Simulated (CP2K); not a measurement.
## LaSb under changes of volume

One of the cells (34.170 Å³/atom); the others are scaled copies at fixed shape and fractional positions:

```
La Sb
1.0
     4.58912    0.00000    0.00000
     2.29456    3.97430    0.00000
     2.29456    1.32477    3.74700
La Sb
1 1
Direct
  0.00000 0.00000 0.00000
  0.50000 0.50000 0.50000
```

| Quantity | Value |
| --- | --- |
| Program | CP2K 2026.2 |
| Functional | r2SCAN |
| Potentials or basis | POTENTIAL_UZH La GTH-SCAN-q11, Sb GTH-SCAN-q5; TZVP-MOLOPT-SR-GTH, TZVP-MOLOPT-SCAN-GTH basis |
| Density cutoff | 9184 eV |
| k mesh | 7 × 7 × 7 |
| Occupations | fermi-dirac, width 0.01 eV |
| Spin | no spin polarisation |

| volume (Å³/atom) | energy over the lowest point (meV/atom) | pressure (GPa) |
| --- | --- | --- |
| 32.120 | 43.03 | 5.3 |
| 32.803 | 23.58 | 3.8 |
| 33.487 | 10.35 | 2.4 |
| 34.170 | ? | ? |
| 34.853 | 0.00 | 0.1 |
| 35.537 | 1.78 | -0.9 |
| 36.220 | 7.80 | -1.9 |

Question: What does the run at 34.170 Å³/atom give?

Answer: Energy over the lowest point 2.74 meV/atom; pressure 1.2 GPa.

Worked out: A Birch-Murnaghan fit of order 3 (a polynomial in V^(-2/3)) to the other rows has its minimum at 34.90 Å³/atom with B0 = V·E''(V) = 54 GPa and B' = 4.2. It gives 2.64 meV/atom at 34.170 Å³/atom, against the run's 2.74, and -dE/dV = 1.2 GPa, against 1.2.

Energies are extrapolated to zero smearing.

Caveats: the basis of atomic orbitals isn't converged, which shifts pressures, moduli and gaps.

Timing: 7 timed runs behind this (r2SCAN single point; inputs of 2 atoms) needed 3.2 to 4.1 min of wall time each (median 3.7 min), on one thread of Arm Neoverse V2. Launch command: `OMP_NUM_THREADS=1 cp2k.psmp -i lasb_eos.inp -o lasb_eos.out`. The hosts were shared with other jobs, which can slow a run.
